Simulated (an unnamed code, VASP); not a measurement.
# Te2Mo: VASP beside the unnamed code, part 2 of 2

Wanted: the spread between two codes on one cell, functional and k mesh. The cell is taken from a series of runs on this material, whose earlier steps may have relaxed, scaled, displaced or heated it; both programs get it as it stands.

VASP 6.6.1 and the unnamed code.

So far: The starting structure; VASP: single point, PBEsol, spin-orbit coupling.

### 3. The unnamed code: single point, PBEsol, spin-orbit coupling

Level of this step: the unnamed code beside VASP: Kohn-Sham DFT, plane waves, PBEsol, spin-orbit coupling (unnamed code).

The unnamed code runs on its PAW fully relativistic soft_1 files.

The same cell, functional, mesh and smearing now go to the unnamed code, which takes its cutoff from its data sets.

input.yaml

```yaml
crystal:
  lattice:
    - [3.4375629515, 0.0, 0.0]
    - [-1.7187814758, 2.9770168431, 0.0]
    - [0.0, 0.0, 57.1]
  atoms:
    - { symbol: Te, position: [0.3333333333, 0.6666666667, 0.3514616188] }
    - { symbol: Mo, position: [0.6666666667, 0.3333333333, 0.3832417998] }
    - { symbol: Te, position: [0.3333333333, 0.6666666667, 0.415090619] }
    - { symbol: Te, position: [0.6666666667, 0.3333333333, 0.4682266718] }
    - { symbol: Mo, position: [0.3333333333, 0.6666666667, 0.5] }
    - { symbol: Te, position: [0.6666666667, 0.3333333333, 0.5317733282] }
    - { symbol: Te, position: [0.3333333333, 0.6666666667, 0.584909381] }
    - { symbol: Mo, position: [0.6666666667, 0.3333333333, 0.6167582002] }
    - { symbol: Te, position: [0.3333333333, 0.6666666667, 0.6485383812] }
  periodic: [true, true, false]
kpoints:
  mp_grid: { grid: [6, 6, 1] }
  band_path:
    path:
      - [0.0, 0.0, 0.0]
      - [0.5, 0.0, 0.0]
      - [0.3333333333, 0.3333333333, 0.0]
      - [0.0333333333, 0.0333333333, 0.0]
      - [0.2, 0.2, 0.0]
    npoints: 1
hamiltonian:
  xc: pbesol
  pseudopotentials: { kind: paw_fr, paw: { folder: soft_1 }, xc_functional: pbe }
scf:
  occupations: { method: fermi_dirac, width: 0.02 }
  n_extra_bands: 14
magnetization:
  noncollinear: true
  spin_orbit: true
output:
  eigenvalues: true
  forces: true
  stress: true
  write_density: true
  write_potential: true
  elf: true
  volumetric_format: npy
```

Launch:

```console
dft run input.yaml --threads 2 --pin off --max-ram 73728MiB --backend cuda --events-out ev --progress --plain --runs-dir out --devices 1 --max-vram 13GiB
```

Numbers of over 12 decimals in the logs are rounded to 6 here.

The log of the run:

```text
scf.n_extra_bands = 14 over 138 filled bands (N_el = 138.0): the run solves 152 bands
GPUs: using 1 of 1 available (devices: 1).
Engine: dft, x86_64-unknown-linux-gnu
Pseudopotentials: kind: paw_fr
Pseudopotential: Te, paw, valence charge 16, recommended cutoff 420 eV (normal), soft_1/Te.paw
Pseudopotential: Mo, paw, valence charge 14, recommended cutoff 420 eV (normal), soft_1/Mo.paw
Functional definition: PBEsol
  exchange = pbesol_x
  correlation = pbesol_c
non-collinear run that drives no moment, with spin-orbit: no starting moment large enough to seed its density (crystal.atoms[].spin), no starting occupations that ask for one, no magnetisation constraint and no magnetic field, so the semilocal B_xc is pinned to zero
device memory: the entry about to start is reckoned to put 6.9 GiB on a device that reports 51.7 GiB free (of which the cap on the GPU budget leaves the run 13.0 GiB)
GPU FFT provider: cuFFT
GPU libraries: cuBLAS 13.8.2, cuFFT 12.4.0, cuSOLVER 12.3.4
Crystal: 9 atoms, lattice volume = 584.343 Å³
Basis set: ecut = 420 eV, 11351 PW (Γ), exchange–correlation on 48×48×768 points (8 copies of the dense FFT grid, shifted against one another)
Bands: 152, of which v1, the nominal top of the filled ones, is band 138 counted from 1 (137 counted from 0)
Symmetry: 12 space group operations + 12 with time reversal
Magnetic group: BNS 187.210 (UNI 1440), of the structure as read, at distance tolerance 8.4e-5 Å
k-points: 7 of 36 (time reversal used)
Projection manifold: j_resolved (fully-relativistic pseudo-atomic orbitals)
Non-local potential: Te, projectors of the file, resolved by j, l = 0: 2, l = 1: 4, l = 2: 4, l = 3: 2
Non-local potential: Mo, projectors of the file, resolved by j, l = 0: 3, l = 1: 4, l = 2: 4, l = 3: 2
PAW form: soft (Blöchl's): semilocal exchange-correlation on the pseudo side does not see the compensation charge
PAW frozen core: Te, regenerated for the run's functional, and the local potential with it (the file was generated under x = pbe(κ = 0.804, μ = 0.219515), c = pbe(β = 0.066725))
PAW frozen core: Mo, regenerated for the run's functional, and the local potential with it (the file was generated under x = pbe(κ = 0.804, μ = 0.219515), c = pbe(β = 0.066725))
PAW one-centre angular grid: Te, 590 points (default); XC on 64 Gauss nodes
PAW one-centre angular grid: Mo, 590 points (default); XC on 64 Gauss nodes
Initial density: superposition of atomic densities (neutral atoms: chi_scale 0, normalization atom)
Initial wavefunctions: pseudopotential atomic-orbital guess
GPU buffer pool allocated for 221184 grid points (all kernels)
GPU transforms: local potential and band sums: pruned to the plane-wave sphere, on 24×24×384
Functional: x = pbesol(κ = 0.804, μ = 0.123457), c = pbesol(β = 0.046)
SCF iter   1: F=—  HF=-56125.889157 eV  |F-HF|=—  |Δ(HF+E_count)|=         —  Δρ=3.01e-2  dr2=6.97e0  dr2_m=0.00e0 (ungated)  ethr=3.10e-3  |M|=0.00e0 ∫|m|=0.00e0 μB  |m|>n=0.0e0 m-floor=0.0e0 τ_xc=0.0e0  β_m=0.30  ⟨swp⟩=12.1  Hψ=7330  notcnv=0
preconditioner: auto → Resta (q_TF=auto, 2.145 Å⁻¹)  ε∞=3.7  [insulator: Δε(μ)=0.672 eV  Ē_g=6.818 eV  σ=0.020 eV  W_gap=1.00  n_scr=80 (ndim 8)  ℏωp=11.3 eV  f_vac=0.634  D(μ)=0.00/eV (n_scr^D=0)  ε∞_Penn≈3.7  vacuum switching on, ρ_ref=3.4e-3 e/Å³]
spin=Noncollinear: Resta preconditioning applied to the charge; magnetization (m_x, m_y, m_z) channels mix plain (no charge-response kernel on spin).
SCF iter   2: F=—  HF=-56124.477178 eV  |F-HF|=—  |Δ(HF+E_count)|=    1.41e0  Δρ=1.51e-2  dr2=2.56e0  dr2_m=0.00e0 (ungated)  ethr=3.10e-3  |M|=0.00e0 ∫|m|=0.00e0 μB  |m|>n=0.0e0 m-floor=0.0e0 τ_xc=0.0e0  β_m=0.40  ⟨swp⟩=3.0  Hψ=2078  notcnv=0  defer=44
SCF iter   3: F=—  HF=-56123.920351 eV  |F-HF|=—  |Δ(HF+E_count)|=   5.57e-1  Δρ=8.88e-3  dr2=5.03e-1  dr2_m=0.00e0 (ungated)  ethr=1.85e-3  |M|=0.00e0 ∫|m|=0.00e0 μB  |m|>n=0.0e0 m-floor=0.0e0 τ_xc=0.0e0  β_m=0.53  ⟨swp⟩=3.1  Hψ=1648  notcnv=0  defer=44
SCF iter   4: F=—  HF=-56123.816995 eV  |F-HF|=—  |Δ(HF+E_count)|=   1.03e-1  Δρ=2.97e-3  dr2=3.94e-2  dr2_m=0.00e0 (ungated)  ethr=3.65e-4  |M|=0.00e0 ∫|m|=0.00e0 μB  |m|>n=0.0e0 m-floor=0.0e0 τ_xc=0.0e0  β_m=0.76  ⟨swp⟩=3.3  Hψ=2468  notcnv=0  defer=46
SCF iter   5: F=—  HF=-56123.819558 eV  |F-HF|=—  |Δ(HF+E_count)|=   2.56e-3  Δρ=2.25e-3  dr2=5.89e-2  dr2_m=0.00e0 (ungated)  ethr=2.85e-5  |M|=0.00e0 ∫|m|=0.00e0 μB  |m|>n=0.0e0 m-floor=0.0e0 τ_xc=0.0e0  β_m=0.76  ⟨swp⟩=5.1  Hψ=2753  notcnv=0  defer=44
SCF iter   6: F=—  HF=-56123.811055 eV  |F-HF|=—  |Δ(HF+E_count)|=   8.50e-3  Δρ=1.18e-3  dr2=1.12e-2  dr2_m=0.00e0 (ungated)  ethr=2.85e-5  |M|=0.00e0 ∫|m|=0.00e0 μB  |m|>n=0.0e0 m-floor=0.0e0 τ_xc=0.0e0  β_m=0.64  ⟨swp⟩=3.6  Hψ=1801  notcnv=0  defer=44
[...]
SCF converged after 13 iterations
Magnetization: |M| = 0.0000 μB,  M = (+0.0000, +0.0000, +0.0000) μB
Absolute magnetization: 0.0000 μB (∫|m|)
  site 0: m = (+0.0000, +0.0000, +0.0000) μB, |m| = 0.0000 μB  (R = 1.11 Å)
  site 1: m = (+0.0000, +0.0000, +0.0000) μB, |m| = 0.0000 μB  (R = 1.11 Å)
  site 2: m = (+0.0000, +0.0000, +0.0000) μB, |m| = 0.0000 μB  (R = 1.11 Å)
  site 3: m = (+0.0000, +0.0000, +0.0000) μB, |m| = 0.0000 μB  (R = 1.11 Å)
  site 4: m = (+0.0000, +0.0000, +0.0000) μB, |m| = 0.0000 μB  (R = 1.11 Å)
  site 5: m = (+0.0000, +0.0000, +0.0000) μB, |m| = 0.0000 μB  (R = 1.11 Å)
  site 6: m = (+0.0000, +0.0000, +0.0000) μB, |m| = 0.0000 μB  (R = 1.11 Å)
  site 7: m = (+0.0000, +0.0000, +0.0000) μB, |m| = 0.0000 μB  (R = 1.11 Å)
  site 8: m = (+0.0000, +0.0000, +0.0000) μB, |m| = 0.0000 μB  (R = 1.11 Å)
Free energy (F): -56123.808519 eV
Harris-Foulkes:  -56123.808519 eV  (|F-HF|=3.81e-9)
Internal energy: -56123.808519 eV  (E = F + TS)
E sigma→0 (E₀):  -56123.808519 eV
Fermi energy:    -4.232501 eV
--- Per-component energies (eV) ---
  E_band       = -4085.286201
  E_kinetic    = 2316.702306
  E_local      = -1314115.164784  (includes V_loc(G=0)·N_el)
  E_nonlocal   = 872.930404
  E_hartree    = 655495.653443
  E_xc         = -1259.977570
  E_vxc        = -1276.123494  (∫ρ·V_xc dr)
  E_paw        = -37053.982813  (= ΣΔE_a)
  E_vpaw       = -2874.887336  (= ΣTr[D̂ρ^β])
  E_aug_tail   = 0.000669  (compensation charges beyond the density's cutoff)
  E_ewald      = 637617.129075
  E_core_change = 2.900749  (= ΣΔE_core)
  E_smearing   = -0.000000  (= −TS)
  E_closure    = 0.000000  (closes the sum)
  Σ components = -56123.808519   (vs F -56123.808519, Δ=0.00e0)
--- Forces (eV/Å), atoms counted from 1 ---
  atom   1  Te     0.00000000     0.00000000    -0.13184619
  atom   2  Mo    -0.00000000    -0.00000000    -0.08835792
  atom   3  Te     0.00000000     0.00000000    -0.03399003
  atom   4  Te    -0.00000000    -0.00000000    -0.00184043
  atom   5  Mo     0.00000000     0.00000000     0.00000000
  atom   6  Te    -0.00000000    -0.00000000     0.00184043
  atom   7  Te     0.00000000     0.00000000     0.03399003
  atom   8  Mo    -0.00000000    -0.00000000     0.08835792
  atom   9  Te     0.00000000     0.00000000     0.13184619
  max |Σ_I F_I| component: 1.73e-17 eV/Å
--- 2D stress c σ (N/m, compression-positive) ---
        7.396150       0.000000       0.000000
        0.000000       7.396150       0.000000
        0.000000       0.000000       0.000000
  P = ½ c Tr σ = 7.3962 N/m
--- Band table (eV; the first three rows and the last of 7) ---
  k-point 0: bands = [... 134 lower, -4.5881, -4.5881, -4.5516, -4.5516, -1.9576 (-1.9575°), -1.9576 (-1.9575°), -1.8878 (-1.8878°), -1.8878 (-1.8878°), ... 10 higher]
  k-point 1: bands = [... 134 lower, -5.0794, -5.0794, -4.9391, -4.9391, -2.7959, -2.7959, -2.7221, -2.7221, ... 10 higher]
  k-point 2: bands = [... 134 lower, -5.3248, -5.3248, -5.2492, -5.2492, -3.4931, -3.4931, -3.3050, -3.3050, ... 10 higher]
  k-point 6: bands = [... 134 lower, -5.0254, -4.8275, -4.7481, -4.7069, -3.6889, -3.6772, -3.5581, -3.5577, ... 10 higher]
  ° read free of the cell's end (the report's vacuum.weakly_bound_levels)
```

Wall time 9.8 s (1 × NVIDIA H100 80GB HBM3 (shared by up to 6 runs) with 2 threads of AMD EPYC 7R13 (Zen 3), shared host); peak memory 1.8 GiB.

### 4. Differences

Known differences besides the potentials themselves: spin-orbit coupling enters by fully relativistic files in the unnamed code and inside the spheres in VASP; the unnamed code cuts the interaction across the vacuum, VASP repeats the sheet with a dipole correction (LDIPOL); the data sets hold 138 valence electrons in the unnamed code (on its PAW fully relativistic soft_1 files) and 78 in VASP; the cutoff is 420 eV in the unnamed code and 400 eV in VASP; the unnamed code makes its cores anew for this functional, VASP keeps those of its PBE data sets. Total energies have different zeros and are not compared.

Both answers:

```
              quantity  unnamed  VASP  difference
gap on the k mesh (eV)   0.668  0.660      +0.008
```

Forces (eV/Å; atoms numbered as in POSCAR):

```
atom       unnamed x, y, z          VASP x, y, z
 Te1  0.000, 0.000, -0.132  0.000, 0.000, -0.169
 Te2  0.000, 0.000, -0.034   0.000, 0.000, 0.005
 Te3  0.000, 0.000, -0.002  0.000, 0.000, -0.041
 Te4   0.000, 0.000, 0.002   0.000, 0.000, 0.041
 Te5   0.000, 0.000, 0.034  0.000, 0.000, -0.005
 Te6   0.000, 0.000, 0.132   0.000, 0.000, 0.169
 Mo7  0.000, 0.000, -0.088  0.000, 0.000, -0.089
 Mo8   0.000, 0.000, 0.000   0.000, 0.000, 0.000
 Mo9   0.000, 0.000, 0.088   0.000, 0.000, 0.089
```

The forces differ by 18 meV/Å r.m.s., which is 34.1 % of the r.m.s. force of 0.053 eV/Å (both taken over all components). A gap on the mesh is an upper bound, since the band edges may lie between its points. Where the cell holds vacuum, a pressure given here is an average over it and none of the material.

### 5. What the set-up changes

Further runs change the set-up of one program: the unnamed code's method, potentials or start, or VASP's data sets, cutoff or form of LDA. The table gives the unnamed code less VASP for each quantity, since a change that brings one quantity closer may part another.

```
                                                           run  r.m.s. force difference (meV/Å)  gap on the k mesh (eV)
                                                      as above                               18                  0.0075
VASP with the data sets Te_sv_GW and Mo and a cutoff of 520 eV                               11                 -0.0079
```

### 6. Summary of results

```
r.m.s. force difference (single point, PBEsol, spin-orbit coupling) : 18 meV/Å
```

The r.m.s. force difference is 18 meV/Å (single point, PBEsol, spin-orbit coupling), beyond the 12 meV/Å picked in this series as the mark of a large difference. The data sets hold unlike numbers of valence electrons (138 in the unnamed code and 78 in VASP), so part of the differences may come from the potentials. Single point, PBEsol, spin-orbit coupling, VASP with the data sets Te_sv_GW and Mo and a cutoff of 520 eV: r.m.s. force difference goes from 18 to 11 meV/Å; the difference in gap on the k mesh goes from 0.0075 to -0.0079 eV. How closely two codes agree says nothing of how well the functional describes the real material.

[Lines on the potential files, build, host, timing and source positions are cut from VASP's logs without a mark.]

[Logs are printed without paths, hosts, clocks, repeated set-up lines and the standing remarks that a program may print on its own settings, such as how far it seeks lower states.]

[Hosts, paths, dates, database ids (printed as entryN), source tags and the programs' standing remarks are cut or masked in the printed files.]

[VASP runs that did not converge can be left out without a line of their own.]
